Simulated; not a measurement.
(001) slab cut from the bulk of Y2BiO2, 15 Å of vacuum:

```xyz
10
Lattice="3.8355 0.0000 0.0000 0.0000 3.8355 0.0000 0.0000 0.0000 26.1110" Properties=species:S:1:pos:R:3 pbc="T T T"
Y     1.9178    1.9178    7.5000
O     1.9178    0.0000    8.5954
O     0.0000    1.9178    8.5954
Y     0.0000    0.0000    9.6908
Bi    1.9178    1.9178   11.9339
Y     0.0000    0.0000   14.1770
O     0.0000    1.9178   15.2725
O     1.9178    0.0000   15.2725
Y     1.9178    1.9178   16.3679
Bi    0.0000    0.0000   18.6110
```

Level of theory: DFT PBEsol, scalar-relativistic, plane waves, PAW. Settings: cutoff 420 eV, Γ-centred mesh 9×9×1 on the computed 10-atom cell, Gaussian smearing of 0.10 eV; no spin polarisation. A dipole correction removes the field between periodic images along c.

This base run converges in 12 iterations with a largest force of 0.958 eV/Å and a work function of 5.26 eV on the top face.

One setting at a time is then changed, some of them on purpose to poor values; changes count from the base run, energies are extrapolated to zero smearing, γ keeps the base's bulk energy, atoms stay where they are, and risky runs are capped at 50 to 100 iterations. The base run carries 0.00 μB a cell. Where the moment changes much, the run ended in another magnetic state, and its other changes belong to that and not to the setting alone.

Question: What happens with vacuum of 10 Å?

Answer: It converges in 12 iterations; ΔE (meV/atom) 0.0, Δγ (J/m²) 0.000, Δφ top (eV) +0.01, largest force (eV/Å) 0.957, largest change of a force (eV/Å) 0.001, moment (μB a cell) 0.00.

Question: What happens with occupations gaussian 1.5 eV?

Answer: It converges in 9 iterations; ΔE (meV/atom) -11.4, Δγ (J/m²) -0.062, Δφ top (eV) -0.52, largest force (eV/Å) 0.705, largest change of a force (eV/Å) 0.375, moment (μB a cell) 0.00.

Question: What happens with occupations fixed?

Answer: It converges in 26 iterations; ΔE (meV/atom) +32.2, Δγ (J/m²) +0.176, Δφ top (eV) -1.68, largest force (eV/Å) 0.762, largest change of a force (eV/Å) 0.635, moment (μB a cell) 0.00.

Question: What happens with n_extra_bands = 30?

Answer: It converges in 12 iterations; ΔE (meV/atom) 0.0, Δγ (J/m²) 0.000, Δφ top (eV) 0.00, largest force (eV/Å) 0.958, largest change of a force (eV/Å) 0.000, moment (μB a cell) 0.00.

Question: What happens with k mesh 1×9×1?

Answer: It converges in 18 iterations; ΔE (meV/atom) +23.9, Δγ (J/m²) +0.130, Δφ top (eV) -0.92, largest force (eV/Å) 1.400, largest change of a force (eV/Å) 1.319, moment (μB a cell) 0.00.

Spin-orbit coupling is left out, which matters for the bands of heavy elements. In some of the runs (vacuum 10) charge leaks into the vacuum, so their work functions can be off.

Wall time of the runs: PBEsol single point (10 runs, 10 atoms), 14 s to 1.7 min each; PBEsol cell relaxation (5 atoms), 3.7 min. They ran on one thread (processor not recorded). Launch command: `dft run input.yaml --threads 1 --pin off --max-ram 3072MiB --backend cpu --events-out ev --progress --plain --runs-dir out`. The times give a sense of scale, and aren't a controlled comparison. The program was a development build.
